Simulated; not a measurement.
## CaGaSnH: two-dimensional strain map

These are results of DFT PBEsol, scalar-relativistic, plane waves, PAW, not measurements. Cutoff 420 eV, Γ-centred 12×12×8 k-points, Gaussian smearing of 0.03 eV. No spin polarisation. Energies are free energies at this smearing, counted from the undisturbed cell; pressure is positive in compression.

Zero of the scan (as given, not relaxed at this level; it stands at -2.3 GPa, and it needn't be the usual structure):

```xyz
4
Lattice="4.3852 0.0000 0.0000 -2.1926 3.7977 0.0000 0.0000 0.0000 4.9679" Properties=species:S:1:pos:R:3 pbc="T T T"
Ca    0.0000    2.5318    0.0000
Ga    0.0000    0.0000    3.0622
Sn    2.1926    1.2659    2.2182
H     0.0000    0.0000    4.7891
```

The cell is strained by p along both x and y and by q along z, fractional coordinates fixed. Points are written (p, q).

p was sampled at -0.050, -0.025, 0.000, 0.025, 0.050 and q at -0.050, -0.025, 0.000, 0.025, 0.050.

Q: Where on the computed points is the energy highest, and how high?

A: At (0.050, 0.050): 98.7 meV/atom.

Q: Away from (0, 0), which computed point is lowest?

A: (-0.025, -0.025): -3.9 meV/atom.

The map, in meV/atom:

```csv
p \ q,-0.050,-0.025,0.000,0.025,0.050
-0.050,34.7,23.2,19.6,22.5,30.9
-0.025,3.2,-3.9,-3.6,3.0,14.9
0.000,0.0,-3.5,0.0,9.5,24.0
0.025,19.4,18.9,25.0,36.8,53.5
0.050,56.5,58.5,66.8,80.5,98.7
```

Cost: 25 of the runs behind this (PBEsol single point; inputs of 4 atoms) needed 22 to 34 s of wall time each (median 27 s), on one thread of Arm Neoverse V1 or Arm Neoverse V2. Launch command: `dft run input.yaml --threads 1 --pin off --max-ram 2560MiB --backend cpu --events-out ev --progress --plain --runs-dir out`. The hosts were shared with other jobs. The program was a development build.
